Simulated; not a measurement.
Runs of the program on KNbO3. Symmetry: Pm-3m, No. 221, cubic system. The conventional cell has a = 4.029 Å, b = 4.029 Å, c = 4.029 Å, α = 90.00°, β = 90.00°, γ = 90.00°. Nb (site symmetry m-3m) is surrounded by 6 O at 2.01 Å. Around K (site symmetry m-3m) lie 12 O at 2.85 Å. O (site symmetry 4/mmm) has 2 Nb at 2.01 Å as nearest neighbours. Measurements of this composition are mostly on another form, of space group No. 38.

```tsv
task	level	potentials or basis	spin	U	cell	k mesh	cutoff (eV)	smearing	double counting	hubbard projectors	other keys	gap on the mesh (eV)	pressure (GPa)
atomic charges	r2SCAN0+D3(BJ)-ATM	built-in PAW	off	-	volume scaled by 1.25	4 × 4 × 4	500	fixed	-	-	-	3.07	(a)
ladder of functionals	r2SCAN	PseudoDojo standard (PBE files)	collinear, random start	-	volume scaled by 1.15	7 × 7 × 7	1143	cold 0.1 eV	-	-	-	1.49	-22.5
electrostatic potential	CAM-B3LYP+D4	built-in PAW	off	-	as given	4 × 4 × 4	420	methfessel-paxton 0.05 eV	-	-	-	(c)	-8.9
single point	HSE03	built-in PAW	off	-	as given	4 × 4 × 4	420	methfessel-paxton 0.15 eV	-	-	crystal.symmetry = detect False	2.51	(b)
Born charges and dielectric tensor	r2SCAN+U	SPMS NC	off	Nb d U = 4.5 eV	as given	7 × 7 × 7	1034	fixed	amf	ortho-atomic (the default)	-	1.95	-
electron localisation function	RPBE+D3(BJ)	built-in PAW	SOC, no magnetisation	-	atoms moved at random, drawn with an rms of 0.1 Å	5 × 5 × 5	420	tetrahedron	-	-	hamiltonian.pseudopotentials = kind paw_fr; …	2.17	-15.4
```

Question: Estimate the missing entries.

Answer: (a) -32.8; (b) -6.4; (c) 5.77.

Caveats: the PAW data sets come from PBE, with cores solved anew for the run's functional, which leaves a small shift of forces and pressure (some runs); the thresholds are loose for stress (some runs); odd divisions of the mesh miss points on the zone boundary, where band edges often lie, so the gap on the mesh can be too wide (some runs); the meta-GGA runs on potentials made for a GGA (some runs); the potentials were made for another functional, which shifts forces and pressure (some runs); the magnetic or orbital state may not be the lowest (some runs); the starting moments weren't kept (some runs).

A k mesh can miss the band edges, and rows without SOC leave out spin-orbit coupling on Nb.

Runs at the PBE level aren't shown here.

Cost: 6 timed runs behind this (inputs of 5 atoms) took 20 s to 2.7 min of wall time each (median 43 s), on 2 threads of Arm Neoverse V1. For example: HSE03 single point, 95 s. Launch command: `dft run input.yaml --threads 2 --pin off --max-ram 5120MiB --backend cpu --events-out ev --progress --plain --runs-dir out`. The hosts were shared, so the times are rough. The program was a development build.
